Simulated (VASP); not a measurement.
Input of a VASP 6.6.1 run:

File POSCAR:

```
HgS
1.0
    0.0000000000      2.9258500000      2.9258500000
    2.9258500000      0.0000000000      2.9258500000
    2.9258500000      2.9258500000      0.0000000000
Hg S
1 1
Direct
    0.0000000000      0.0000000000      0.0000000000
    0.7500000000      0.7500000000      0.7500000000
```

Contents of INCAR.step1:

```
SYSTEM = HgS
ALGO = Fast
EDIFF = 1E-8
EDIFFG = -0.002
ENCUT = 600
IBRION = 2
ISIF = 3
ISMEAR = -1
LASPH = .TRUE.
LCHARG = .FALSE.
LREAL = .FALSE.
LWAVE = .FALSE.
NELM = 60
NSW = 40
PREC = Accurate
SIGMA = 0.05
```

File INCAR.step2:

```
SYSTEM = HgS
ALGO = Fast
EDIFF = 1E-8
ENCUT = 600
IBRION = 6
ISIF = 2
ISMEAR = -1
LASPH = .TRUE.
LCHARG = .FALSE.
LREAL = .FALSE.
LWAVE = .FALSE.
NELM = 60
NFREE = 2
NSW = 1
POTIM = 0.015
PREC = Accurate
SIGMA = 0.05
```

The input KPOINTS:

```
k-points
0
G
  6 6 6
  0 0 0
```

Potentials or basis: VASP PAW LDA potentials, release 64 (Hg, S).

Launch:

```sh
$ cat potpaw_LDA.64/Hg/POTCAR potpaw_LDA.64/S/POTCAR > POTCAR
$ cp INCAR.step1 INCAR
$ mpirun -np 1 vasp_std > vasp.out
$ cp CONTCAR POSCAR
$ cp INCAR.step2 INCAR
$ mpirun -np 1 vasp_std > vasp.out
```

(1) Estimate the highest phonon frequency at Γ, LO-TO splitting left out.

(2) What does it give for the space group after relaxing (to 0.05 Å)?

(3) What does it give for the relaxed cell?

(4) What does it give for the relaxed volume?

Answers

(1) 185 cm⁻¹.

(2) F-43m (No. 216).

(3) a = 4.123 Å, b = 4.123 Å, c = 4.123 Å, α = 60.00°, β = 60.00°, γ = 60.00°.

(4) 24.78 Å³/atom.

Run time: the LDA phonon run behind this took 3.6 min of wall time on one MPI rank of AMD EPYC 7R43 (Zen 3). The host was shared with other jobs.
